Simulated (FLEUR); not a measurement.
The system is CrSBr.

```
Br Cr S
1.0
     3.54046    0.00000    0.00000
     0.00000    4.75547    0.00000
     0.00000    0.00000    8.39404
Br Cr S
2 2 2
Direct
  0.50000 0.50000 0.33404
  0.00000 0.00000 0.66596
  0.00000 0.50000 0.12126
  0.50000 0.00000 0.87874
  0.00000 0.00000 0.07050
  0.50000 0.50000 0.92950
```

The cell is a database's computed one.

Base run:

```yaml
Program: FLEUR MaX-R8.1 (later development tree)
Functional: LDA
Potentials_or_basis: all-electron
Basis: FLAPW
Kmax: 5 1/bohr
k_mesh: 8 × 6 × 3
Occupations: fermi-dirac, width 0.05 eV
Spin: collinear spin, ferromagnetic start
Starting_moments: "[0.0, 0.0, 3.001, 3.001, 0.0, 0.0] μB"
```

Its results: band gap on the k mesh 0.16 eV, direct; net moment 6.00 μB per cell; site moments Br +0.02; Cr +2.80; S -0.09 μB.

Q: The run is repeated on the same cell with these changes: functional from LDA to PBEsol. What comes out?

A: Band gap on the k mesh 0.30 eV, direct; net moment 6.00 μB per cell; site moments Br +0.01; Cr +2.82; S -0.10 μB.

Caveats: only a ferromagnetic start was run, and an antiferromagnetic order may lie lower in energy.

A k mesh can miss the band edges.

Not every run made on this cell is shown here.

Wall times with 6 atoms in the input: LDA band structure, 29 min on 4 MPI ranks of Arm Neoverse V2; PBEsol band structure, 34 min on 4 MPI ranks of Arm Neoverse V1. This isn't a like-for-like benchmark. The hosts were shared with other jobs, which can slow a run.
